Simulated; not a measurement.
**Equilibrium volume of SrCd by functional**

```cif
data_structure
_symmetry_space_group_name_H-M 'P 1'
_symmetry_Int_Tables_number 1
_cell_length_a 4.0030
_cell_length_b 4.0030
_cell_length_c 4.0030
_cell_angle_alpha 90.000
_cell_angle_beta 90.000
_cell_angle_gamma 90.000
_cell_volume 64.14
loop_
_atom_site_label
_atom_site_type_symbol
_atom_site_fract_x
_atom_site_fract_y
_atom_site_fract_z
_atom_site_occupancy
Sr1 Sr 0.50000 0.50000 0.50000 1
Cd1 Cd 0.00000 0.00000 0.00000 1
```

The runs use the primitive cell with vectors (4.003, 0.000, 0.000), (0.000, 4.003, 0.000), (0.000, 0.000, 4.003) Å, to which the k mesh refers.

The cell is COD entry 2310286, as deposited and not checked against the literature; nothing was relaxed.

All-electron LAPW, scalar-relativistic.

The runs use a Γ-centred 10×10×10 k mesh, Fermi–Dirac smearing of 0.08 eV, basis error target 0.5 meV/atom, no spin polarisation.

With PBE, a Birch–Murnaghan fit over five volumes gives V0 = 33.81 Å³/atom, B0 = 24.1 GPa and B0′ = 4.23. At the listed cell (32.07 Å³/atom) the functionals give these pressures:

```json
{"functional": "PBE", "P (GPa)": "1.42"}
{"functional": "LDA", "P (GPa)": "-2.06"}
{"functional": "PBEsol", "P (GPa)": "-0.45"}
{"functional": "r²SCAN", "P (GPa)": "0.88"}
```

Taking the stiffness at this cell, B = B0 + B0′P = 30.2 GPa, to hold for all functionals, estimate each one's zero-pressure volume for this shape.

Murnaghan's form from the cell, V0 = V (1 − B0′P/B)^(−1/B0′), gives LDA 30.21, PBEsol 31.61, r²SCAN 33.09 Å³/atom, against 33.81 for PBE; in length, LDA -3.7 %, PBEsol -2.2 %, r²SCAN -0.7 % from PBE. Each functional's own stiffness differs, by 20 to 30 % at times, and the shifts of volume are uncertain by as much.

Timing: 8 timed runs behind this (inputs of 2 atoms) took 12 to 27 s of wall time each (median 14 s), on one thread (processor not recorded). Launch command of the longest: `dft run input.yaml --threads 1 --pin off --max-ram 2048MiB --backend cpu --events-out ev --progress --plain --runs-dir out`. The program was a development build.
